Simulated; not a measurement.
## CaCd$_{2}$Sb$_{2}$: do energies and stresses tell the same story?

Theory: DFT r2SCAN, scalar-relativistic, plane waves, PAW.

Settings: cutoff 500 eV, Γ-centred mesh 9×9×6 on the computed 5-atom cell, Gaussian smearing of 0.02 eV; no spin polarisation.

Relaxed cell: P-3m1, a = 4.680 Å, b = 4.680 Å, c = 7.628 Å, α = 90.00°, β = 90.00°, γ = 120.00°, 5 atoms in the primitive cell. Whether it is the stable form of this composition wasn't checked.

Energies at zero smearing and pressures from the stress tensor, at volumes with shape and atoms relaxed:
```
V (Å³/atom) E − E(first) (meV/atom) P (GPa)
     27.204                     0.00     3.14
     28.072                   -12.32     1.46
     28.940                   -16.20     0.01
     29.808                   -12.88    -1.21
     30.677                    -3.44    -2.25
```

Q: Check P = −dE/dV between neighbouring volumes, and get the bulk modulus from the pressures alone.

A: With 1 eV/Å³ = 160.2 GPa:
| middle V (Å³/atom) | −ΔE/ΔV (GPa) | mean P (GPa) |
| --- | --- | --- |
| 27.638 | 2.273 | 2.301 |
| 28.506 | 0.716 | 0.737 |
| 29.374 | -0.612 | -0.598 |
| 30.243 | -1.742 | -1.731 |

The two differ by 0.03 GPa at most. The mean of two end pressures misses the average over a step by about ΔV² P″/12, up to 0.02 GPa here; with that taken off 0.01 GPa remains. Around V = 28.940 Å³/atom, the two neighbours give B = −V ΔP/ΔV = 28.940 × 2.67 / 1.736 = 44.5 GPa, against B0 = 44.1 GPa from the Birch–Murnaghan fit of the energies.

Wall-clock times with 5 atoms in the input, where recorded: r2SCAN fixed-volume relaxation (4 runs), 1.7 to 2.2 min each; r2SCAN single point, 2 min; r2SCAN cell relaxation, 2.1 min. They ran on one thread (processor not recorded). This isn't a like-for-like benchmark. The program was a development build.
